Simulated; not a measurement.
Crystal: Al2O3.

```
Al O
1.0
     4.83556   -2.75217    0.00000
     4.83556    2.75217    0.00000
     0.00000    0.00000    4.92453
Al O
4 6
Cartesian
  1.6262 0.8834 4.5885
  8.0449 0.8834 4.5885
  1.6262 -0.8834 2.1263
  8.0449 -0.8834 2.1263
  4.8356 1.5462 2.4088
  2.1384 0.6608 2.8933
  7.5327 0.6608 2.8933
  2.1384 -0.6608 0.4310
  7.5327 -0.6608 0.4310
  4.8356 -1.5462 4.8711
```

Measurements of this composition are mostly on another form, of space group No. 167.

* Program: an electronic-structure code
* Task: relaxation of cell and atoms
* Functional: BLYP
* Dispersion: D3(BJ)
* Potentials or basis: built-in PAW
* Cutoff: 420 eV (not typed: the program's choice for these potentials)
* k mesh: 6 × 6 × 6
* Occupations: fermi-dirac, width 0.05 eV
* Spin: no spin polarisation

At the start: volume 13.11 Å³/atom.

Task: Where does the relaxation end?

Result: It ends after 7 steps and the volume is 13.12 Å³/atom (+0.1 %); space group Cmc2_1 (No. 36, to 0.05 Å).

Step by step:
```tsv
step	energy change (eV)	largest force (eV/Å)	volume (Å³)
1	0.0000	0.1591	131.07
2	-0.0103	0.1275	131.54
3	-0.0181	0.0651	131.94
4	-0.0213	0.1881	131.23
5	-0.0236	0.0288	131.20
6	-0.0238	0.0044	131.16
7	-0.0243	0.0044	131.16
```

Final structure:
```cif
data_structure
_symmetry_space_group_name_H-M 'P 1'
_symmetry_Int_Tables_number 1
_cell_length_a 5.5685
_cell_length_b 5.5685
_cell_length_c 4.9342
_cell_angle_alpha 90.000
_cell_angle_beta 90.000
_cell_angle_gamma 59.005
_cell_volume 131.16
loop_
_atom_site_label
_atom_site_type_symbol
_atom_site_fract_x
_atom_site_fract_y
_atom_site_fract_z
_atom_site_occupancy
Al1 Al 0.00155 0.33144 0.93103 1
Al2 Al 0.66856 0.99845 0.93103 1
Al3 Al 0.33144 0.00155 0.43103 1
Al4 Al 0.99845 0.66856 0.43103 1
O1 O 0.23367 0.76633 0.49577 1
O2 O 0.09634 0.33794 0.58496 1
O3 O 0.66206 0.90366 0.58496 1
O4 O 0.33794 0.09634 0.08496 1
O5 O 0.90366 0.66206 0.08496 1
O6 O 0.76633 0.23367 0.99577 1
```

Caveat: the plane-wave basis is chosen anew once the cell has moved, so the energies of steps on either side of that aren't comparable; the pressure holds a Pulay correction of +0.7 GPa for the finite cutoff; the PAW data sets come from PBE, with cores solved anew for the run's functional, which leaves a small shift of forces and pressure.

Run time: the BLYP+D3(BJ) cell relaxation behind this (10 atoms in its input) took 35 s of wall time on 4 threads of Arm Neoverse V2, with a peak memory of 0.53 GiB. The command was `dft run input.yaml --threads 4 --pin off --max-ram 11264MiB --backend cpu --events-out ev --progress --plain --runs-dir out`. The host was shared, so the time is rough. The program was a development build.
